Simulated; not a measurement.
# MgS: experiment and calculation

**The experiment to reproduce.**

From a printed reference work (textbook), for a bulk crystal of MgS: lattice constant a 5.2 Å.

How close the calculation comes is told at the end.

These are results of an electronic-structure code, DFT PBE, scalar-relativistic, plane waves, PAW, not measurements.

Settings: cutoff 420 eV, Γ-centred mesh 8×8×8 on the computed 2-atom cell, Gaussian smearing of 0.02 eV; no spin polarisation.

Relaxed structure:

```cif
data_structure
_symmetry_space_group_name_H-M 'Fm-3m'
_symmetry_Int_Tables_number 225
_cell_length_a 5.2300
_cell_length_b 5.2300
_cell_length_c 5.2300
_cell_angle_alpha 90.000
_cell_angle_beta 90.000
_cell_angle_gamma 90.000
_cell_volume 143.06
loop_
_atom_site_label
_atom_site_type_symbol
_atom_site_symmetry_multiplicity
_atom_site_Wyckoff_symbol
_atom_site_fract_x
_atom_site_fract_y
_atom_site_fract_z
_atom_site_occupancy
Mg1 Mg 4 a 0.00000 0.00000 0.00000 1
S1 S 4 b 0.50000 0.00000 0.00000 1
```

| Quantity | Value |
| --- | --- |
| Space group | Fm-3m (No. 225) |
| Volume per atom | 17.88 Å³ |
| Formation energy from the elements' standard states (uncorrected) | -1.444 eV/atom |
| Kohn–Sham band gap | 2.76 eV |
| Orbital (Löwdin) character of the top 1 eV of the valence band | S 3p 97 % |
| Orbital (Löwdin) character of the lowest 1 eV of the conduction band | Mg 3s 74 %, unprojected 15 % |
| Bader charge by site (e) | Mg (1 in the cell) 1.67, S (1 in the cell) -1.67 |

A measured lattice constant a of MgS is 5.2 Å (a printed reference work (textbook)); the calculated 5.230 Å exceeds it by 0.6 %. The calculation is for 0 K without zero-point motion.

The cell was reached from a generator's guess, though it ends in a space group that the Crystallography Open Database lists for this formula. Kohn–Sham gaps at this level usually fall short of measured ones. Löwdin shares on free-atom orbitals overweight diffuse shells in the empty bands.

Wall times with 2 atoms in the input, where recorded: PBE cell relaxation, 2.7 s; PBE single point, 11 s. They ran on one thread of Arm Neoverse V2. Launch command: `dft run input.yaml --threads 1 --pin off --max-ram 2560MiB --backend cpu --events-out ev --progress --plain --runs-dir out`. This isn't a like-for-like benchmark. The hosts were shared, and the program was a development build.
